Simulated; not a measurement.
Run this with the Python package of the program (0.2.0) and show what comes out.

The script, `run.py`:
```python
# -*- coding: utf-8 -*-
"""How the states of RuN follow the Hubbard U."""

from dataclasses import dataclass
import logging
import sys

import dft as az
import numpy as np
import pandas as pd

logging.basicConfig(stream=sys.stdout, format="%(name)s: %(message)s")
logger = logging.getLogger("run")
logger.setLevel(logging.INFO)


@dataclass(frozen=True)
class Settings:
    xc: str = "lda"
    cutoff_ev: int = 510
    kmesh: tuple[int, ...] = (10, 10, 10)
    occupations: str = "cold"
    smearing_width: float = 0.05


settings = Settings()


def count_gap(report):
    # lowest empty less highest filled band, counting bands; zero where they overlap
    return max(report.get("gap_by_band_count_ev") or 0.0, 0.0)


def main():
    run = (
        az.Lattice.fcc(4.564274)
        .space_group(216)
        .atom("Ru", (0.0, 0.0, 0.0))
        .atom("N", (0.25, 0.25, 0.25))
        .primitive()
    )

    calculation = (
        run.calculation()
        .functional(settings.xc)
        .basis(settings.cutoff_ev)
        .kpoints(*settings.kmesh)
        .occupations(settings.occupations, width=settings.smearing_width)
        .band_table()
    )
    rows = []
    for u in [0.0, 2.0, 4.0, 6.0]:
        data = calculation.hubbard("Ru", "d", u_eff=u).run(threads=1).report
        shell = data["hubbard"]["n_scf"]
        rows.append((u, count_gap(data), sum(shell) / len(shell), data["n_iterations"]))
    print(pd.DataFrame(rows, columns=["U_eff eV", "gap by band count eV", "Ru d occupation (projector)", "iterations"]).round(4).to_string(index=False))
    logger.info("eigenvalues of the first occupation matrix at the last U, by spin:")
    for channel in data["hubbard"]["n_eig"][0]:
        print("  ", " ".join(f"{n:.3f}" for n in channel))


if __name__ == "__main__":
    main()
```

Running `python run.py` prints:
```text
 U_eff eV  gap by band count eV  Ru d occupation (projector)  iterations
      0.0                   0.0                       6.9297           7
      2.0                   0.0                       6.9609           8
      4.0                   0.0                       6.9789           8
      6.0                   0.0                       6.9859           9
run: eigenvalues of the first occupation matrix at the last U, by spin:
   0.537 0.537 0.537 0.942 0.942
```

What to keep in mind:
- Spin is left out of this run.
- The mesh is modest for a metal, so energies can be off by several to tens of meV an atom and pressures by half a GPa or more; differences at equal mesh fare better.
- A gap by band count of zero or less means overlapping bands, a metal, and at an odd count of electrons it is no gap at all.
- A Hubbard U without spin forces both spins into the same orbitals, which can open a gap or pick a state that a spin-polarised run wouldn't.
- This cell is a computed structure, which may not be the phase found in nature.
- Gaps and levels are Kohn-Sham values on a finite set of k-points, without spin-orbit coupling.
- Shell occupations and the effect of U depend on the projectors; a run with no .spin step is spin-unpolarised, and each U may end in a state that isn't the lowest.
- Hardware and time: 9.9 s on 1 thread of Arm Neoverse V2, on a shared host, peak memory 0.4 GiB.

(A comment or docstring line of the script was reworded after the run, the code is as it ran.)
